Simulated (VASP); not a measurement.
CuS under changes of volume

One of the cells (30.845 Å³/atom); the others are scaled copies at fixed shape and fractional positions:

```
CELL_PARAMETERS angstrom
3.64700 0.00000 0.00000
-1.82350 3.15839 0.00000
0.00000 0.00000 5.35559
ATOMIC_POSITIONS crystal
Cu 0.33333 0.66667 0.98421
S 0.66667 0.33333 0.89165
```

Measurements of this composition are mostly on another form, of space group No. 194.

```yaml
Program: VASP 6.6.1
Functional: PBE
Potentials_or_basis: VASP PAW PBE potentials, release 64 (Cu, S)
Cutoff: 520 eV
k_mesh: 9 × 9 × 5
Occupations: fermi-dirac, width 0.05 eV
Spin: no spin polarisation
```

```csv
volume (Å³/atom),energy over the lowest point (meV/atom),pressure (GPa),largest force (eV/Å)
28.425,42.76,5.1,0.395
29.030,26.05,3.8,0.275
29.635,13.85,2.7,0.165
30.845,1.21,0.7,0.033
31.449,0.00,-0.1,0.122
32.054,?,?,?
```

**Question.** What does the run at 32.054 Å³/atom give?

**Answer.** Energy over the lowest point 1.74 meV/atom; pressure -0.9 GPa; largest force 0.204 eV/Å.

Worked out: A Birch-Murnaghan fit of order 3 (a polynomial in V^(-2/3)) to the other rows has its minimum at 31.39 Å³/atom with B0 = V·E''(V) = 41 GPa and B' = 4.4 at fixed shape and positions, which overstates the stiffness. It gives 1.75 meV/atom at 32.054 Å³/atom, against the run's 1.74, and -dE/dV = -0.8 GPa, against -0.9.

Energies are extrapolated to zero smearing.

Caveats: this functional lacks dispersion, which binds the layers, so the pressure and a relaxed spacing across them are unreliable; the run has no spin polarisation.

Run times: 6 timed runs behind this (PBE equation of state; inputs of 2 atoms) took 40 to 56 s of wall time each (median 49 s), on one MPI rank of Intel Xeon Platinum 8259CL (Skylake/Cascade Lake). Launch command: `mpirun -np 1 vasp_std > vasp.out`. The hosts were shared with other jobs.
